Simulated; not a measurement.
Runs of the program on TiSeS. It takes space group P3m1 (No. 156, trigonal). Conventional cell: a = 3.488 Å, b = 3.488 Å, c = 6.182 Å, α = 90.00°, β = 90.00°, γ = 120.00°. Se (site symmetry 3m) is surrounded by 3 Ti at 2.57 Å. Around Ti (site symmetry 3m) lie 3 S at 2.41 Å and 3 Se at 2.57 Å. S (site symmetry 3m) has 3 Ti at 2.41 Å as nearest neighbours. The cell comes from a database or a generator and needn't be the stable form of this composition.

| task | level | U | cell | k mesh | cutoff (eV) | points for each segment of the path | hubbard projectors | double counting | gap on the mesh (eV) | pressure (GPa) | relaxed volume (Å³/atom) | largest force (eV/Å) |
| --- | --- | --- | --- | --- | --- | --- | --- | --- | --- | --- | --- | --- |
| band structure | HSE06 | - | as given | 6 × 6 × 4 | 420 | 4 | - | - | 0.25 | - | - | 0.27 |
| relaxation of cell and atoms | PBEsol | - | relaxed | 9 × 9 × 5 | 420 | - | - | - | none | 0.0 | 19.71 | - |
| band structure | PBEsol | - | as given | 9 × 9 × 5 | 420 | 14 | - | - | none | (b) | - | 0.15 |
| band structure | r2SCAN | - | as given | 7 × 7 × 4 | 500 | 14 | - | - | none | 0.0 | - | 0.04 |
| band structure | r2SCAN | - | as given | 9 × 9 × 5 | 500 | 14 | - | - | none | 0.0 | - | 0.02 |
| relaxation of cell and atoms | BLYP | - | relaxed | 9 × 9 × 5 | 420 | - | - | - | none | 0.0 | 33.31 | - |
| relaxation of cell and atoms | PBEsol+U | Ti d U = 8 eV | relaxed | 9 × 9 × 5 | 420 | - | ortho-atomic (the default) | fll (the default) | 1.51 | 0.0 | (a) | - |
| relaxation of cell and atoms | PBEsol+D3(BJ)+ATM | - | relaxed | 9 × 9 × 5 | 420 | - | - | - | none | 0.0 | 18.13 | - |

Alike in all rows: potentials or basis built-in PAW; no spin polarisation; smearing fermi-dirac 0.05 eV.

Question: Estimate the missing entries.

Answer: (a) 23.01; (b) -2.8.

Caveats: the PAW data sets come from PBE, with cores solved anew for the run's functional, which leaves a small shift of forces and pressure; this functional lacks dispersion, which binds the layers, so the pressure and a relaxed spacing across them are unreliable (some runs); the plane-wave basis is chosen anew once the cell has moved, so the energies of steps on either side of that aren't comparable (some runs); the volume moved by over 15 % (some runs); the potentials were made for another functional, which shifts forces and pressure (some runs); this functional lacks dispersion, which binds the layers, so the pressure and a relaxed spacing across them are unreliable, and here the layers came unbound (some runs); odd divisions of the mesh miss points on the zone boundary, where band edges often lie, so the gap on the mesh can be too wide (some runs).

A k mesh can miss the band edges, and the runs leave out spin-orbit coupling on Se.

A gap of «none» marks a metal or a gap under the smearing width.

Not every run made on this cell is shown here.

Cost: 8 timed runs behind this (inputs of 3 atoms) took 15 s to 4.8 min of wall time each (median 33 s), on 1 to 2 threads of various AMD EPYC, Arm Neoverse and Intel Xeon processors, plus one NVIDIA H100 GPU for one of the runs. Of these: PBEsol band structure, 17 s on one thread; PBEsol cell relaxation, 24 s on 2 threads; r2SCAN band structure (2 runs), 15 to 42 s each on 1 to 2 threads; PBEsol+U cell relaxation, 37 s on 2 threads; HSE06 band structure, 2.3 min on one NVIDIA H100 GPU, with 2 threads; BLYP cell relaxation, 4.8 min on 2 threads. Launch command of the longest: `dft run input.yaml --threads 2 --pin off --max-ram 5632MiB --backend cpu --events-out ev --progress --plain --runs-dir out`. Each time covers all that its run computed. The hosts were shared, so the times are rough. The program was a development build.
